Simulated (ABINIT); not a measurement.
Crystal: SnS2 (Berndtite-2T).

```
Sn S
1.0
     3.63900    0.00000    0.00000
    -1.81950    3.15147    0.00000
     0.00000    0.00000    5.86800
Sn S
1 2
Direct
  0.00000 0.00000 0.00000
  0.66667 0.33333 0.75000
  0.33333 0.66667 0.25000
```

Base run:

```yaml
Program: ABINIT 10.8.3 (patched build)
Functional: PBE
Potentials_or_basis: PseudoDojo NC SR PBE v0.4.1 standard
Cutoff: 980 eV
k_mesh: 6 × 6 × 4
Occupations: fermi-dirac, width 0.05 eV
Spin: no spin polarisation
```

Its results: band gap on the k mesh 1.45 eV, indirect (least direct gap 1.94 eV); pressure 4.6 GPa; largest force 0.281 eV/Å.

Q: The run is repeated on the same cell with these changes: potentials or basis from PseudoDojo NC SR PBE v0.4.1 standard to PseudoDojo NC SR PBE v0.5 standard; cutoff from 980 eV to 871 eV. What comes out?

A: Band gap on the k mesh 1.45 eV, indirect (least direct gap 1.94 eV); pressure 4.0 GPa; largest force 0.282 eV/Å.

Caveats: spin-orbit coupling is left out, which moves the levels of the heavy elements; this functional lacks dispersion, which binds the layers, so the pressure and a relaxed spacing across them are unreliable.

A k mesh can miss the band edges.

Time and hardware: of two timed runs behind this (PBE single point; inputs of 3 atoms), the shorter needed 52 s of wall time and the longer 67 s, on one thread of Arm Neoverse V2 or Intel Xeon Platinum 8259CL (Skylake/Cascade Lake). Launch command: `abinit run.abi > log 2>&1`. The hosts were shared with other jobs.
